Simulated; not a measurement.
Run this with the Python package of the program (0.2.0) and show what comes out.

The script, `lial3_drho.py`:
```python
# -*- coding: utf-8 -*-
"""Density of LiAl3 less that of its sublattices."""

import dft as az
import numpy as np

vectors0 = np.array([
    [3.995837, 0.0, 0.0],
    [0.0, 3.995837, 0.0],
    [0.0, 0.0, 3.995837],
])
sites = [
    ("Li", (0.0, 0.0, 0.0)),
    ("Al", (0.5, 0.5, 0.0)),
    ("Al", (0.5, 0.0, 0.5)),
    ("Al", (0.0, 0.5, 0.5)),
]


def make_crystal(cell):
    crystal = az.Crystal(lattice=az.Lattice.of(cell))
    for symbol, position in sites:
        crystal = crystal.atom(symbol, position)
    return crystal


def main():
    # same cell, cutoff and mesh for the crystal and its parts
    def solve(crystal):
        return (
            crystal.calculation()
            .functional("lda")
            .occupations("fermi_dirac", width=0.1)
            .basis(460, grid_basis="typed")
            .kpoints(6, 6, 6)
            .density()
            .run(threads=1)
        )


    whole = solve(make_crystal(vectors0))
    difference = whole.density().channels[0].density_e_per_ang3.copy()
    binding = whole.report["free_energy_ev"]
    for element in ["Li", "Al"]:
        part = az.Crystal(lattice=az.Lattice.of(vectors0))
        for symbol, position in sites:
            if symbol == element:
                part = part.atom(symbol, position)
        alone = solve(part)
        difference -= alone.density().channels[0].density_e_per_ang3
        binding -= alone.report["free_energy_ev"]
        print(f"{element} sublattice: {alone.report['n_electrons']:g} electrons, {alone.report['n_iterations']} iterations")

    voxel = abs(np.linalg.det(vectors0)) / difference.size
    print(f"energy of the crystal less its unpolarised sublattices: {binding / len(sites):.4f} eV/atom")
    print(f"net charge of the difference {difference.sum() * voxel:.5f} e, charge moved {0.5 * np.abs(difference).sum() * voxel:.3f} e")
    print(f"extremes {difference.min():.4f} and {difference.max():.4f} e/A^3")
    for (symbol, position) in sites:
        index = tuple(int(round(p * n)) % n for p, n in zip(position, difference.shape))
        print(f"  change of the pseudo-density at the grid point nearest {symbol}: {difference[index]:+.4f} e/A^3")


if __name__ == "__main__":
    main()
```

`python lial3_drho.py` gives:
```text
Li sublattice: 3 electrons, 6 iterations
Al sublattice: 9 electrons, 6 iterations
energy of the crystal less its unpolarised sublattices: -0.4828 eV/atom
net charge of the difference 0.00000 e, charge moved 0.247 e
extremes -0.0177 and 0.0147 e/A^3
  change of the pseudo-density at the grid point nearest Li: -0.0075 e/A^3
  change of the pseudo-density at the grid point nearest Al: -0.0132 e/A^3
  change of the pseudo-density at the grid point nearest Al: -0.0132 e/A^3
  change of the pseudo-density at the grid point nearest Al: -0.0132 e/A^3
```

Caveats:
- For a metal this k-point mesh is coarse: on a finer one energies can move by several to tens of meV an atom and pressures by half a GPa or more, differences at one mesh by less.
- Grid values close to the nuclei reflect the PAW or pseudopotential construction, not the all-electron fields.
- This cell is a computed structure, which may not be the phase found in nature.
- Charge moved counts every rearrangement, bonding and polarisation too, and is no transfer between atoms; the bare sublattices are artificial references. Values near the nuclei depend on the potentials.
- It ran for 4.9 s on 1 thread of Arm Neoverse N1, with other jobs on the host, peak memory 0.35 GiB.
